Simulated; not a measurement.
## AlN, space group P6_3mc: a projected density of states

Computed with an electronic-structure code through its Python package.

`aln.py`:
```python
"""Projected density of states of AlN."""

from dataclasses import dataclass
import warnings

import dft as az
import numpy as np


@dataclass
class Options:
    xc: str = "r2scan"
    dispersion: str = "D3(BJ)"
    mesh: tuple[int, ...] = (4, 4, 2)
    occupations: str = "Marzari-Vanderbilt"
    width_ev: float = 0.02
    mixing_beta: float = 0.7
    max_scf: int = 80
    extra_bands: int = 14


settings = Options()

warnings.simplefilter("ignore", az.DeckWarning)

aln = (
    az.Lattice.from_parameters(3.113, 3.113, 4.981, alpha=90.0, beta=90.0, gamma=120.0)
    .atom("Al", (1 / 3, 2 / 3, 0.0))
    .atom("Al", (2 / 3, 1 / 3, 0.5))
    .atom("N", (1 / 3, 2 / 3, 0.38))
    .atom("N", (2 / 3, 1 / 3, 0.88))
)

model = (
    aln.calculation()
    .functional(settings.xc, dispersion=settings.dispersion)
    .basis(56 * az.Ry)
    .accuracy("low")
    .kpoints(mesh=settings.mesh, shift=0.5)  # the mesh must be finer for metals
    .occupations(settings.occupations, width=settings.width_ev)  # smearing steadies the SCF of a metal
    .mixing("broyden", beta=settings.mixing_beta)
    .scf(max_iterations=settings.max_scf)
    .scf(extra_bands=settings.extra_bands)
    .density_of_states(projected=True, energy_step=0.05)  # states per eV and cell
)
planned = model.session().plan(threads=1)
facts = planned.describe()
print("plan:", facts["n_bands"], "bands,", len(facts["kpoints_frac"]), "k-points, plane waves", facts["n_pw_range"], "grid", facts["fft_dense"])
result = planned.execute()
r = result.report

dos = result.density_of_states()
energy = np.asarray(dos.energies_ev) - dos.fermi_ev
curves = {}
for site in result.projected_density_of_states().sites:
    for shell in site.shells:
        weight = sum(np.sum(curve.g_bin_mean_per_ev, axis=0) for curve in shell.curves)
        name = f"{site.species} {shell.label}"
        curves[name] = curves.get(name, 0) + weight

print("E-EF   " + " ".join(f"{name:>8s}" for name in curves))
for e in np.arange(-10, 4 + 0.1, 0.5):
    print(f"{e:5.1f}  " + " ".join(f"{np.interp(e, energy, g):8.3f}" for g in curves.values()))
```

```console
$ python aln.py
plan: 22 bands, 6 k-points, plane waves [1975, 2005] grid [30, 30, 45]
E-EF      Al 3S    Al 3P     N 2S     N 2P
-10.0     0.000    0.000    0.000    0.000
 -9.5     0.000    0.000    0.000    0.000
 -9.0     0.000    0.000    0.000    0.000
 -8.5     0.000    0.000    0.000    0.000
 -8.0     0.512    0.756    0.102    2.418
 -7.5     0.322    0.182    0.055    1.290
 -7.0     0.118    0.126    0.087    0.705
 -6.5     0.082    0.150    0.046    0.656
 -6.0     0.107    0.248    0.048    1.108
 -5.5     0.100    0.212    0.042    1.200
 -5.0     0.279    1.054    0.052    5.355
 -4.5     0.090    0.460    0.024    3.084
 -4.0     0.036    0.355    0.012    2.952
 -3.5     0.009    0.207    0.003    3.078
 -3.0     0.000    0.000    0.000    0.000
 -2.5     0.000    0.000    0.000    0.000
 -2.0     0.000    0.000    0.000    0.000
 -1.5     0.000    0.000    0.000    0.000
 -1.0     0.000    0.000    0.000    0.000
 -0.5     0.000    0.000    0.000    0.000
  0.0     0.000    0.000    0.000    0.000
  0.5     0.000    0.000    0.000    0.000
  1.0     0.000    0.000    0.000    0.000
  1.5     0.000    0.000    0.000    0.000
  2.0     0.000    0.000    0.000    0.000
  2.5     0.000    0.000    0.000    0.000
  3.0     0.000    0.000    0.000    0.000
  3.5     0.216    1.655    0.543    0.359
  4.0     0.107    0.864    0.413    0.237
```

What to keep in mind:
- These settings explore the input space; cutoff and mesh may be short of convergence.
- Semilocal gaps usually lie well under measured ones.
- The dispersion term runs with damping parameters of another functional.
- Energy and stress may still move on a finer k-point mesh.
- The mesh has less symmetry than the crystal, which the program warned of.
- Of the deposited cell: the entry's cell lengths or inner coordinates differ somewhat from later room-temperature determinations.
- In a crystal with a gap the Fermi level's place inside it depends on smearing and mesh.
- The crystal has a gap of about 6.48 eV on the mesh; bins of finite width blur the band edges.
- The structure is a deposited one; some such entries were measured under pressure or heat, so a shift against it needn't be the functional's error alone.
- Curves are summed over the cell's atoms. Only shells that the potentials hold have channels, so projections don't add up to the total, least of all where a shell is missing (p of most metals); heights and places of peaks move with the mesh.
- The density of states is complete only as far up as bands were computed.
- The script silences the warnings on its input, which a real study should read.
- Run time: 3.4 s on 1 thread of Arm Neoverse V2, with other jobs on the host, peak memory 0.4 GiB.
